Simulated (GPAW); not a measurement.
# Cr3GaN (Pm-3m) in GPAW: further runs

The runs below take Cr3GaN through band structure, equation of state, with r2SCAN.

Everything below comes from runs of GPAW 26.7.0. Logs are shortened: lines on timing, memory, paths and dates and some standing lists are left out, and cuts for length are marked. The log counts tension as positive stress, the text compression.

## 1. The structure

It takes space group Pm-3m (No. 221, cubic). Conventional cell: a = 3.829 Å, b = 3.829 Å, c = 3.829 Å, α = 90.00°, β = 90.00°, γ = 90.00°. Ga (site symmetry m-3m) is surrounded by 12 Cr at 2.71 Å. Cr (site symmetry 4/mmm) is surrounded by 2 N at 1.91 Å. Around N (site symmetry m-3m) lie 6 Cr at 1.91 Å.

The cell comes from a database or a generator and needn't be the stable form of this composition.

## 2. Band structure, r2SCAN, collinear spin, ferromagnetic start

Contents of run.py:

```python
from ase import Atoms
from ase.dft.bandgap import bandgap
from ase.io import write
from ase.units import GPa
from gpaw import GPAW, PW

atoms = Atoms(['Ga', 'Cr', 'Cr', 'Cr', 'N'],
              cell=[[3.829202, 0.0, 0.0],
                    [0.0, 3.829202, 0.0],
                    [0.0, 0.0, 3.829202]],
              scaled_positions=[[0.0, 0.0, 0.0],
                                [0.5, 0.5, 0.0],
                                [0.0, 0.5, 0.5],
                                [0.5, 0.0, 0.5],
                                [0.5, 0.5, 0.5]],
              pbc=True)
atoms.set_initial_magnetic_moments([0.0, 3.0, 3.0, 3.0, 0.0])

calc = GPAW(mode=PW(800),
            xc='MGGA_X_R2SCAN+MGGA_C_R2SCAN',
            kpts={'size': (6, 6, 6), 'gamma': True},
            occupations={'name': 'fermi-dirac', 'width': 0.05},
            nbands=30,
            convergence={'density': 1e-05, 'energy': 1e-05},
            maxiter=150,
            txt='gpaw.txt')
atoms.calc = calc
energy = atoms.get_potential_energy()
forces = atoms.get_forces()
stress = atoms.get_stress()
calc.write('gs.gpw')
write('result.traj', atoms)
print(f'Energy: {energy:.6f} eV')
print('Forces (eV/A):')
print(forces.round(4))
print('Stress (GPa):', (stress / GPa).round(3))
print('Moments:', calc.get_magnetic_moments().round(3))
print('Fermi level:', round(calc.get_fermi_level(), 4), 'eV')
print(f'Gap: {bandgap(calc)[0]:.4f} eV, direct: {bandgap(calc, direct=True)[0]:.4f} eV')

path = atoms.cell.bandpath('GXMGRX,MR', npoints=80, eps=1e-4)
bs_calc = calc.fixed_density(kpts=path, symmetry='off', nbands=45,
                             convergence={'bands': 'CBM+6.0', 'eigenstates': 1e-6}, txt='bands.txt')
bs = bs_calc.band_structure()
bs.write('bs.json')
print(f'Gap on the path: {bandgap(bs_calc)[0]:.4f} eV')
```

Potentials or basis: GPAW PAW data sets (gpaw-data 1.2.1), pw.

Started as:

```
OMP_NUM_THREADS=1 python run.py
```

gpaw.txt:

```text
__  _  _
 | _ |_)|_||  |
 |__||  | ||/\| - 26.7.0

Input parameters:
  mode=PW(ecut=800.0),
  convergence={'density': 1e-05, 'energy': 1e-05},
  kpts=MonkhorstPack(size=(6, 6, 6), gamma=True),
  maxiter=150,
  nbands=30,
  occupations=Occupations(name='fermi-dirac', width=0.05),
  xc=XC(name='MGGA_X_R2SCAN+MGGA_C_R2SCAN')

Diagonalizing LCAO Hamiltonian
Converting LCAO to pw mode
   .--------.
  /|        |
 * |        |
 | |        |
 |Cr  N     |
 | .-Cr-----.
 |/   Cr   /
 Ga-------*

Atoms  # Å, Bohr magnetons
|   | symbol |        x |        y |        z |    initial magnetic moments |
|---|--------|----------|----------|----------|-----------------------------|
| 0 |     Ga | 0.000000 | 0.000000 | 0.000000 | ( 0.0000,  0.0000,  0.0000) |
| 1 |     Cr | 1.914601 | 1.914601 | 0.000000 | ( 0.0000,  0.0000,  3.0000) |
| 2 |     Cr | 0.000000 | 1.914601 | 1.914601 | ( 0.0000,  0.0000,  3.0000) |
| 3 |     Cr | 1.914601 | 0.000000 | 1.914601 | ( 0.0000,  0.0000,  3.0000) |
| 4 |      N | 1.914601 | 1.914601 | 1.914601 | ( 0.0000,  0.0000,  0.0000) |

Unit cell  # Å
| periodic |        x |        y |        z |  lengths |    angles |
|----------|----------|----------|----------|----------|-----------|
|      yes | 3.829202 | 0.000000 | 0.000000 | 3.829202 | 90.000000 |
|      yes | 0.000000 | 3.829202 | 0.000000 | 3.829202 | 90.000000 |
|      yes | 0.000000 | 0.000000 | 3.829202 | 3.829202 | 90.000000 |

Number of symmetries: 48
Symmetry operations  # r_c * U_cc + t_c -> r_c
|    | kind |            matrix            |
|----|------|------------------------------|
|  0 |  E   |  1, 0, 0,  0, 1, 0,  0, 0, 1 |
|  1 |  σ   |  1, 0, 0,  0, 1, 0,  0, 0,-1 |
|  2 |  σ   |  1, 0, 0,  0, 0, 1,  0, 1, 0 |
|  3 |  C4  |  1, 0, 0,  0, 0, 1,  0,-1, 0 |
|  4 |  C4  |  1, 0, 0,  0, 0,-1,  0, 1, 0 |
|  5 |  σ   |  1, 0, 0,  0, 0,-1,  0,-1, 0 |
|  6 |  σ   |  1, 0, 0,  0,-1, 0,  0, 0, 1 |
|  7 |  C2  |  1, 0, 0,  0,-1, 0,  0, 0,-1 |
|  8 |  σ   |  0, 1, 0,  1, 0, 0,  0, 0, 1 |
|  9 |  C2  |  0, 1, 0,  1, 0, 0,  0, 0,-1 |
| 10 |  C3  |  0, 1, 0,  0, 0, 1,  1, 0, 0 |
| 11 |  S6  |  0, 1, 0,  0, 0, 1, -1, 0, 0 |
| 12 |  S6  |  0, 1, 0,  0, 0,-1,  1, 0, 0 |
| 13 |  C3  |  0, 1, 0,  0, 0,-1, -1, 0, 0 |
| 14 |  C4  |  0, 1, 0, -1, 0, 0,  0, 0, 1 |
| 15 |  S4  |  0, 1, 0, -1, 0, 0,  0, 0,-1 |
| 16 |  C3  |  0, 0, 1,  1, 0, 0,  0, 1, 0 |
| 17 |  S6  |  0, 0, 1,  1, 0, 0,  0,-1, 0 |
| 18 |  σ   |  0, 0, 1,  0, 1, 0,  1, 0, 0 |
| 19 |  C4  |  0, 0, 1,  0, 1, 0, -1, 0, 0 |
| 20 |  C2  |  0, 0, 1,  0,-1, 0,  1, 0, 0 |
| 21 |  S4  |  0, 0, 1,  0,-1, 0, -1, 0, 0 |
| 22 |  S6  |  0, 0, 1, -1, 0, 0,  0, 1, 0 |
| 23 |  C3  |  0, 0, 1, -1, 0, 0,  0,-1, 0 |
| 24 |  S6  |  0, 0,-1,  1, 0, 0,  0, 1, 0 |
| 25 |  C3  |  0, 0,-1,  1, 0, 0,  0,-1, 0 |
| 26 |  C4  |  0, 0,-1,  0, 1, 0,  1, 0, 0 |
| 27 |  σ   |  0, 0,-1,  0, 1, 0, -1, 0, 0 |
| 28 |  S4  |  0, 0,-1,  0,-1, 0,  1, 0, 0 |
| 29 |  C2  |  0, 0,-1,  0,-1, 0, -1, 0, 0 |
| 30 |  C3  |  0, 0,-1, -1, 0, 0,  0, 1, 0 |
| 31 |  S6  |  0, 0,-1, -1, 0, 0,  0,-1, 0 |
| 32 |  C4  |  0,-1, 0,  1, 0, 0,  0, 0, 1 |
| 33 |  S4  |  0,-1, 0,  1, 0, 0,  0, 0,-1 |
| 34 |  S6  |  0,-1, 0,  0, 0, 1,  1, 0, 0 |
| 35 |  C3  |  0,-1, 0,  0, 0, 1, -1, 0, 0 |
| 36 |  C3  |  0,-1, 0,  0, 0,-1,  1, 0, 0 |
| 37 |  S6  |  0,-1, 0,  0, 0,-1, -1, 0, 0 |
| 38 |  σ   |  0,-1, 0, -1, 0, 0,  0, 0, 1 |
| 39 |  C2  |  0,-1, 0, -1, 0, 0,  0, 0,-1 |
| 40 |  σ   | -1, 0, 0,  0, 1, 0,  0, 0, 1 |
| 41 |  C2  | -1, 0, 0,  0, 1, 0,  0, 0,-1 |
| 42 |  C2  | -1, 0, 0,  0, 0, 1,  0, 1, 0 |
| 43 |  S4  | -1, 0, 0,  0, 0, 1,  0,-1, 0 |
| 44 |  S4  | -1, 0, 0,  0, 0,-1,  0, 1, 0 |
| 45 |  C2  | -1, 0, 0,  0, 0,-1,  0,-1, 0 |
| 46 |  C2  | -1, 0, 0,  0,-1, 0,  0, 0, 1 |
| 47 |  i   | -1, 0, 0,  0,-1, 0,  0, 0,-1 |

BZ-sampling:
  Number of BZ points: 216
  Number of IBZ points: 20

  Monkhorst-Pack size: [6, 6, 6]
  Monkhorst-Pack shift: [0.08333333333333333, 0.08333333333333333, 0.08333333333333333]

K-points  # in reciprocal-cell coordinates
|     |                                coordinates |     weight |
|-----|--------------------------------------------|------------|
|   0 | (  0.00000000,   0.00000000,   0.00000000) | 0.00462963 |
|   1 | (  0.16666667,   0.00000000,   0.00000000) | 0.02777778 |
|   2 | (  0.16666667,   0.16666667,   0.00000000) | 0.05555556 |
|   3 | (  0.16666667,   0.16666667,   0.16666667) | 0.03703704 |
|   4 | (  0.33333333,   0.00000000,   0.00000000) | 0.02777778 |
|   5 | (  0.33333333,   0.16666667,   0.00000000) | 0.11111111 |
|   6 | (  0.33333333,   0.16666667,   0.16666667) | 0.11111111 |
|   7 | (  0.33333333,   0.33333333,   0.00000000) | 0.05555556 |
|   8 | (  0.33333333,   0.33333333,   0.16666667) | 0.11111111 |
|   9 | (  0.33333333,   0.33333333,   0.33333333) | 0.03703704 |
| ... |                                            |            |
|  19 | (  0.50000000,   0.50000000,   0.50000000) | 0.00462963 |

Plane wave coefficients: 2916
Cutoff: 800.0 eV

Spin-components: 2 (collinear spins)
Bands:           30
Projectors:      28
Spin-degeneracy: 1
Datatype:        complex128

Parallelization:
  kpt:    1
  domain: 1
  band:   1

Density:
  Valence electrons: 26.0
  Components: 2
  Grid points: [25 25 25]
  Charge: 0.0  # |e|

Potential:
  Grid points: [25 25 25]

species:
  Ga:
    name:    Gallium
    Z:       31.0
    valence: 3
    core:    28
    charge:  0.0  # [|e|]
    compensation charges:
      type: gauss
      rc: 0.37  # [Å]
      lmax: 2
    cutoffs:
      filter: 2.06  # [Å]
      core: 4.17  # [Å]
    projectors
    | kind |    occ | energy [eV] | rcut [Å] |
    |------|--------|-------------|----------|
    |   4s |  2.000 |      -8.945 |    1.164 |
    |   4p |  1.000 |      -2.580 |    1.164 |
    |    s |        |      18.266 |    1.164 |
    |    p |        |      24.631 |    1.164 |
    |    d |        |       0.000 |    1.164 |

    Using partial waves for Ga as LCAO basis

  Cr:
    name:    Chromium
    Z:       24.0
    valence: 6
    core:    18
    charge:  0.0  # [|e|]
    compensation charges:
      type: gauss
      rc: 0.35  # [Å]
      lmax: 2
    cutoffs:
      filter: 2.14  # [Å]
      core: 3.04  # [Å]
    projectors
    | kind |    occ | energy [eV] | rcut [Å] |
    |------|--------|-------------|----------|
    |   4s |  1.000 |      -4.007 |    1.164 |
    |   4p |  0.000 |      -0.989 |    1.217 |
    |   3d |  5.000 |      -2.913 |    1.111 |
    |    s |        |      23.205 |    1.164 |
    |    p |        |      26.223 |    1.217 |
    |    d |        |      24.299 |    1.111 |

    Using partial waves for Cr as LCAO basis

  N:
    name:    Nitrogen
    Z:       7.0
    valence: 5
    core:    2
    charge:  0.0  # [|e|]
    compensation charges:
      type: gauss
      rc: 0.18  # [Å]
      lmax: 2
    cutoffs:
      filter: 1.11  # [Å]
      core: 0.96  # [Å]
    projectors
    | kind |    occ | energy [eV] | rcut [Å] |
    |------|--------|-------------|----------|
    |   2s |  2.000 |     -18.583 |    0.603 |
    |   2p |  3.000 |      -7.089 |    0.529 |
    |    s |        |       8.629 |    0.603 |
    |    p |        |      20.123 |    0.529 |
    |    d |        |       0.000 |    0.577 |

    Using partial waves for N as LCAO basis

Reference energy: -140113.525382  # eV

eigensolver:
  PPCG
  Converge bands: occupied
  niter=2

density mixing:
  MSR1-Mixer
  Pratt-step length: 0.05
  Maximum mixing coefficient: 0.75
  Old densities: 10
  SVD Regularization: 0.005
  Good broyden scale: 1.0
  Trust region scale: 1.0
  Backstep threshold: 4.0
  History deletion threshold: 6.0
  Fourier metric: weight=20.0, sigma=0.015

occupation numbers:
  Fermi-Dirac:
    width: 0.0500  # eV

poisson solver:
  ecut: 6400.0  # eV

xc functional:
  name: MGGA_X_R2SCAN+MGGA_C_R2SCAN with 2 nearest neighbor stencil

convergence criteria:
- Maximum integral of absolute [dens]ity change: 1e-05 electrons / valence electron
- Maximum [total energy] change in last 3 cyles: 1e-05 eV / valence electron
- Maximum integral of absolute [eigenst]ate change: 4e-08 eV^2 / valence electron
maximum number of iterations: 150

SCF iterations
|iter     | |      energy | eigst |  dens |  magmom |
|---------|-|-------------|-------|-------|---------|
|iter:   1| |  -63.873735 | +0.26 |       |  +8.9790|
|iter:   2| |  -63.155406 | -0.83 | -0.73 |  +8.8848|
|iter:   3| |  -63.305721 | -0.92 | -0.75 |  +7.6797|
|iter:   4| |  -63.401299 | -1.74 | -1.09 |  +7.2742|
|iter:   5| |  -63.460811 | -2.28 | -1.30 |  +7.0383|
|iter:   6| |  -63.533264 | -2.22 | -1.50 |  +6.6003|
|iter:   7| |  -63.544046 | -2.93 | -2.05 |  +6.4492|
|iter:   8| |  -63.547251 | -3.29 | -2.43 |  +6.3478|
|iter:   9| |  -63.548032 | -3.97 | -2.58 |  +6.2915|
|iter:  10| |  -63.548242 | -4.46 | -2.91 |  +6.2547|
|iter:  11| |  -63.548290c| -5.25 | -3.31 |  +6.2440|
|iter:  12| |  -63.548286c| -5.81 | -3.80 |  +6.2461|
|iter:  13| |  -63.548289c| -6.12 | -4.19 |  +6.2450|
|iter:  14| |  -63.548288c| -6.80 | -4.76 |  +6.2455|
|iter:  15| |  -63.548289c| -7.24 | -5.16c|  +6.2453|
|iter:  16| |  -63.548289c| -7.61c| -5.48c|  +6.2452|

Converged in 16 steps
Energy contributions relative to reference atoms: (reference = -140113.525382)

Energy contributions:
  Kinetic:          13.696254
  Coulomb:         -20.190219
  Zero:              0.635200
  External:          0.000000
  Xc:              -57.677184
  Entropy:          -0.024681
  Spinorbit:         0.000000
  ----------------------------
  Free energy:     -63.560630
  Extrapolated:    -63.548289

dipole moment: (-19.048808, -19.048808, -19.048808)  # |e|*Ang

Total magnetic moment: (0.000000, 0.000000, 6.245226)

Local magnetic moments
|        x |        y |         z |
|----------|----------|-----------|
| 0.000000 | 0.000000 | -0.149088 |  # Ga   0
| 0.000000 | 0.000000 |  2.041077 |  # Cr   1
| 0.000000 | 0.000000 |  2.041077 |  # Cr   2
| 0.000000 | 0.000000 |  2.041077 |  # Cr   3
| 0.000000 | 0.000000 | -0.091144 |  # N    4

Fermi level: 10.801
Eigenvalues  # (at kpt = [0.000, 0.000, 0.000])
| band index |      eig [eV] | occ [0-1] |      eig [eV] | occ [0-1] |
|------------|---------------|-----------|---------------|-----------|
|          0 |        -8.075 |     1.000 |        -8.187 |     1.000 |
|        ... |               |           |               |           |
|          5 |         6.945 |     1.000 |         8.822 |     1.000 |
|          6 |         6.945 |     1.000 |         8.822 |     1.000 |
|          7 |         6.945 |     1.000 |         8.822 |     1.000 |
|          8 |         7.080 |     1.000 |         8.973 |     1.000 |
|          9 |         7.080 |     1.000 |         8.973 |     1.000 |
|         10 |         9.593 |     1.000 |        12.531 |     0.000 |
|         11 |         9.593 |     1.000 |        12.531 |     0.000 |
|         12 |         9.593 |     1.000 |        12.531 |     0.000 |
|         13 |         9.970 |     1.000 |        12.637 |     0.000 |
|         14 |         9.970 |     1.000 |        12.637 |     0.000 |
|         15 |        11.236 |     0.000 |        12.637 |     0.000 |
|         16 |        11.526 |     0.000 |        12.707 |     0.000 |
|         17 |        11.526 |     0.000 |        12.707 |     0.000 |
|         18 |        11.526 |     0.000 |        13.951 |     0.000 |
|         19 |        12.667 |     0.000 |        13.951 |     0.000 |
|        ... |               |           |               |           |
|         29 |        19.672 |     0.000 |        21.888 |     0.000 |

No gap
No difference between direct/indirect transitions

Forces  # eV/Ang
|        x |        y |        z |
|----------|----------|----------|
| -0.00000 | -0.00000 | -0.00000 |  # Ga   0
| -0.00000 | -0.00000 | -0.00000 |  # Cr   1
| -0.00000 |  0.00000 |  0.00000 |  # Cr   2
|  0.00000 | -0.00000 |  0.00000 |  # Cr   3
|  0.00000 |  0.00000 |  0.00000 |  # N    4

Stress tensor  # eV/Ang^3
|         x |         y |         z |
|-----------|-----------|-----------|
| -0.072174 |  0.000000 |  0.000000 |
|  0.000000 | -0.072174 |  0.000000 |
|  0.000000 |  0.000000 | -0.072174 |

# Writing to gs.gpw (mode='')
```

Run time: 11 min. Hardware: 1 thread of Arm Neoverse V2, shared host; peak memory 0.82 GiB.

Results:

* Free energy: -63.5606 eV
* Pressure: 11.6 GPa
* Band gap along the path: none (metal or under the smearing width)
* Net moment: 6.25 μB per cell
* Site moments: Ga -0.15; Cr +2.04; N -0.09 μB

Levels at the corners of the path, in eV from the Fermi level:
Spin up:
```csv
point,band 12,band 13,band 14,band 15,band 16,band 17,band 18,band 19,band 20,band 21
Γ,-1.21,-1.21,-0.83,-0.83,0.43,0.72,0.72,0.72,1.87,1.87
X,-1.69,-1.09,-1.09,-0.98,-0.48,0.39,0.39,0.73,2.57,2.97
M,-2.10,-1.19,-1.12,-0.76,-0.61,-0.44,1.09,1.09,1.11,4.38
Γ,-1.21,-1.21,-0.83,-0.83,0.43,0.72,0.72,0.72,1.87,1.87
R,-2.09,-2.09,-2.09,-0.82,-0.82,0.45,0.45,0.45,1.88,2.78
X,-1.69,-1.09,-1.09,-0.98,-0.48,0.39,0.39,0.73,2.57,2.97
M,-2.10,-1.19,-1.12,-0.76,-0.61,-0.44,1.09,1.09,1.11,4.38
R,-2.09,-2.09,-2.09,-0.82,-0.82,0.45,0.45,0.45,1.88,2.78
```
Spin down:
| point | band 8 | band 9 | band 10 | band 11 | band 12 | band 13 |
| --- | --- | --- | --- | --- | --- | --- |
| Γ | -1.98 | -1.83 | -1.83 | 1.73 | 1.73 | 1.73 |
| X | -2.13 | -1.63 | -0.44 | 0.82 | 1.27 | 1.42 |
| M | -1.95 | -0.24 | -0.24 | 0.33 | 0.33 | 1.17 |
| Γ | -1.98 | -1.83 | -1.83 | 1.73 | 1.73 | 1.73 |
| R | -2.71 | -0.23 | -0.23 | -0.23 | 0.42 | 0.42 |
| X | -2.13 | -1.63 | -0.44 | 0.82 | 1.27 | 1.42 |
| M | -1.95 | -0.24 | -0.24 | 0.33 | 0.33 | 1.17 |
| R | -2.71 | -0.23 | -0.23 | -0.23 | 0.42 | 0.42 |

Caveat: the data sets keep Ga 3d, Li 1s and Be 1s frozen, and some such compounds lay over 1.5 % in volume off other programs; the PAW data sets were made with another functional, which shifts forces and pressure a little; only a ferromagnetic start was run, and an antiferromagnetic order may lie lower in energy.

## 3. Equation of state, r2SCAN, collinear spin, ferromagnetic start

Contents of run.py:

```python
from ase import Atoms
from ase.eos import EquationOfState
from ase.io import Trajectory
from ase.units import GPa
from gpaw import GPAW, PW

atoms = Atoms(['Ga', 'Cr', 'Cr', 'Cr', 'N'],
              cell=[[3.829202, 0.0, 0.0],
                    [0.0, 3.829202, 0.0],
                    [0.0, 0.0, 3.829202]],
              scaled_positions=[[0.0, 0.0, 0.0],
                                [0.5, 0.5, 0.0],
                                [0.0, 0.5, 0.5],
                                [0.5, 0.0, 0.5],
                                [0.5, 0.5, 0.5]],
              pbc=True)
atoms.set_initial_magnetic_moments([0.0, 3.0, 3.0, 3.0, 0.0])

traj = Trajectory('eos.traj', 'w')
volumes, energies = [], []
for x in [0.94, 0.96, 0.98, 1.0, 1.02, 1.04, 1.06]:
    a = atoms.copy()
    a.set_cell(atoms.cell * x**(1 / 3), scale_atoms=True)
    calc = GPAW(mode=PW(800),
                xc='MGGA_X_R2SCAN+MGGA_C_R2SCAN',
                kpts={'size': (6, 6, 6), 'gamma': True},
                occupations={'name': 'fermi-dirac', 'width': 0.05},
                nbands=30,
                convergence={'density': 1e-05, 'energy': 1e-05},
                maxiter=150,
                txt=f'eos-{x:.2f}.txt')
    a.calc = calc
    energies.append(a.get_potential_energy(force_consistent=True))
    volumes.append(a.get_volume())
    p = -a.get_stress()[:3].mean() / GPa
    calc.write(f'eos-{x:.2f}.gpw')
    traj.write(a)
    print(f'{x:.2f} {volumes[-1]:10.4f} A^3 {energies[-1]:14.6f} eV {p:9.3f} GPa', flush=True)

v0, e0, B = EquationOfState(volumes, energies, eos='birchmurnaghan').fit()
print(f'V0 = {v0:.4f} A^3, E0 = {e0:.6f} eV, B0 = {B / GPa:.2f} GPa')
```

Potentials or basis: GPAW PAW data sets (gpaw-data 1.2.1), pw.

Started as:

```
OMP_NUM_THREADS=1 python run.py
```

It took 26 min on 1 thread of Arm Neoverse V2, shared host; peak memory 1.1 GiB.

It converged, with:

```yaml
Equilibrium_volume: outside the volumes run
```

Energy against volume, from the lowest point:
| volume (Å³/atom) | energy (meV/atom) |
| --- | --- |
| 10.556 | 115.97 |
| 10.780 | 80.12 |
| 11.005 | 52.52 |
| 11.229 | 32.31 |
| 11.454 | 17.95 |
| 11.679 | 8.39 |
| 11.903 | 0.00 |

Caveat: the PAW data sets were made with another functional, which shifts forces and pressure a little.
